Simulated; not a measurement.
**YbN under changes of volume**

One of the cells (13.697 Å³/atom); the others are scaled copies at fixed shape and fractional positions:

```
Yb N
1.0
     0.00000    2.39260    2.39260
     2.39260    0.00000    2.39260
     2.39260    2.39260    0.00000
Yb N
1 1
Direct
  0.00000 0.00000 0.00000
  0.50000 0.50000 0.50000
```

* Program: an electronic-structure code
* Functional: revPBE
* Potentials or basis: built-in PAW
* Cutoff: 420 eV (not typed: the program's choice for these potentials)
* k mesh: 10 × 10 × 10
* Occupations: fermi-dirac, width 0.025 eV
* Spin: collinear spin, random start
* Starting moments: [0.15, 0.0] μB

| volume (Å³/atom) | energy over the lowest point (meV/atom) | pressure (GPa) | moment (μB per cell) |
| --- | --- | --- | --- |
| 12.875 | 53.29 | 15.0 | 0.00 |
| 13.149 | 31.20 | 11.0 | 0.00 |
| 13.423 | 15.91 | 7.7 | 0.38 |
| 13.697 | 5.57 | 4.5 | 0.40 |
| 13.970 | ? | ? | ? |
| 14.244 | 0.00 | -1.0 | 0.42 |
| 14.518 | 3.78 | -3.4 | 0.43 |

Task: What does the run at 13.970 Å³/atom give?

Result: Energy over the lowest point 0.44 meV/atom; pressure 1.6 GPa; moment 0.42 μB per cell.

Worked out: A Birch-Murnaghan fit of order 3 (a polynomial in V^(-2/3)) to the other rows has its minimum at 14.14 Å³/atom with B0 = V·E''(V) = 131 GPa and B' = 4.0. It gives 0.55 meV/atom at 13.970 Å³/atom, against the run's 0.44, and -dE/dV = 1.6 GPa, against 1.6. 

Energies are extrapolated to zero smearing.

Caveats: without U or exact exchange the f levels are misplaced, which can shift volumes; the PAW data sets come from PBE, with cores solved anew for the run's functional, which leaves a small shift of forces and pressure; the starting moments weren't kept (some runs).

Cost: 7 timed runs behind this (revPBE single point; inputs of 2 atoms) needed 7.5 to 19 s of wall time each (median 12 s), on one thread of Intel Xeon Platinum 8259CL (Skylake/Cascade Lake). Launch command: `dft run input.yaml --threads 1 --pin off --max-ram 2560MiB --backend cpu --events-out ev --progress --plain --runs-dir out`. The hosts were shared, so the times are rough. The program was a development build.
